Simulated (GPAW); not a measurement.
Runs of GPAW 26.7.0 on AlN. It takes space group F-43m (No. 216, cubic). Conventional cell: a = 4.368 Å, b = 4.368 Å, c = 4.368 Å, α = 90.00°, β = 90.00°, γ = 90.00°. Al (site symmetry -43m) has 4 N at 1.89 Å as nearest neighbours. N (site symmetry -43m) is surrounded by 4 Al at 1.89 Å. Measurements of this composition are mostly on another form, of space group No. 186.

| task | level | potentials or basis | cell | k mesh | cutoff (eV) | maxiter | ranks | optimizer | fmax | max steps | gap on the mesh (eV) | pressure (GPa) | relaxed volume (Å³/atom) |
| --- | --- | --- | --- | --- | --- | --- | --- | --- | --- | --- | --- | --- | --- |
| single point | PBE0 | GPAW PAW data sets (gpaw-data 1.2.1), pw | as given | 8 × 8 × 8 | 600 | 60 | 8 | - | - | - | 5.26 | - | - |
| relaxation of cell and atoms | PBEsol+D3(BJ)+ATM | PAW data sets generated in the run's folder for this functional, pw | relaxed | 10 × 10 × 10 | 800 | 150 | - | BFGS | 0.02 eV/Å | 60 | 3.18 | 0.0 | (a) |
| relaxation of cell and atoms | PBEsol | PAW data sets generated in the run's folder for this functional, pw | relaxed | 10 × 10 × 10 | 800 | 150 | - | BFGS | 0.02 eV/Å | 60 | 3.18 | 0.0 | 10.53 |
| relaxation of cell and atoms | PBEsol+D3(BJ) | PAW data sets generated in the run's folder for this functional, pw | relaxed | 10 × 10 × 10 | 800 | 150 | - | BFGS | 0.02 eV/Å | 60 | 3.18 | 0.0 | 10.35 |
| relaxation of cell and atoms | PBEsol+D4 | PAW data sets generated in the run's folder for this functional, pw | relaxed | 10 × 10 × 10 | 800 | 150 | - | BFGS | 0.02 eV/Å | 60 | 3.18 | -0.3 | (b) |
| single point | PBEsol | PAW data sets generated in the run's folder for this functional, pw | atoms moved at random, drawn with an rms of 0.05 Å | 10 × 10 × 10 | 800 | 150 | - | - | - | - | 3.02 | 2.6 | - |
| band structure | PBEsol | PAW data sets generated in the run's folder for this functional, pw | as given | 10 × 10 × 10 | 800 | 150 | - | - | - | - | 3.18 | 2.2 | - |

Alike in all rows: no spin polarisation; smearing fermi-dirac 0.05 eV.

Task: Fill in the values left out.

Result: (a) 10.38; (b) 10.41.

Caveats: the real-space grid changes only in steps as the cell moves (some runs); the PAW data sets were made with another functional, which shifts forces and pressure a little (some runs).

A k mesh can miss the band edges.

Time and hardware: 7 timed runs behind this (inputs of 2 atoms) took 26 s to 52 min of wall time each (median 33 s), on 1 to 8 threads or MPI ranks of various Arm Neoverse and Intel Xeon processors. Of these: PBEsol band structure, 26 s on one thread; PBEsol+D3(BJ) cell relaxation, 31 s on one thread; PBEsol cell relaxation, 32 s on one thread; PBEsol+D4 cell relaxation, 44 s on one thread; PBEsol single point, 2.9 min on one thread; PBE0 single point, 52 min on 8 MPI ranks. This isn't a like-for-like benchmark. The hosts were shared, so the times are rough.
